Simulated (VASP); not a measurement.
Runs of VASP 6.6.1 on TiPd. It takes space group Pm-3m (No. 221, cubic). Conventional cell: a = 3.132 Å, b = 3.132 Å, c = 3.132 Å, α = 90.00°, β = 90.00°, γ = 90.00°. Ti (site symmetry m-3m) is surrounded by 8 Pd at 2.71 Å. Pd (site symmetry m-3m) has 8 Ti at 2.71 Å as nearest neighbours. 

```tsv
task	cell	k mesh	cutoff (eV)	smearing	gap on the mesh (eV)	pressure (GPa)
single point	Pm-3m, 15.36 Å³/atom	14 × 14 × 14	520	gaussian 0.15 eV	none	0.0
single point	Pm-3m, 15.36 Å³/atom	14 × 14 × 14	520	gaussian 0.1 eV	none	-0.1
single point	Pm-3m, 16.08 Å³/atom	6 × 6 × 6	520	gaussian 0.1 eV	none	(a)
relaxation of cell and atoms	relaxed	14 × 14 × 14	600	gaussian 0.1 eV	none	0.0
```

Alike in all rows: level PBEsol; potentials or basis VASP PAW PBE potentials, release 64 (Ti_sv, Pd); no spin polarisation.

Problem. Estimate the missing entries.

Solution. (a) -7.4.

Caveats: the PAW data sets were made with another functional, which shifts forces and pressure a little.

A k mesh can miss the band edges, and the runs leave out spin-orbit coupling on Pd.

A gap of «none» marks a metal or a gap under the smearing width.

Wall times with 2 atoms in the input: PBEsol single point (3 runs), 4.3 to 16 s each; PBEsol cell relaxation, 81 s. They ran on one MPI rank of Intel Xeon 6975P-C (Granite Rapids). Launch command: `mpirun -np 1 vasp_std > vasp.out`. This isn't a like-for-like benchmark. The hosts were shared, so the times are rough.
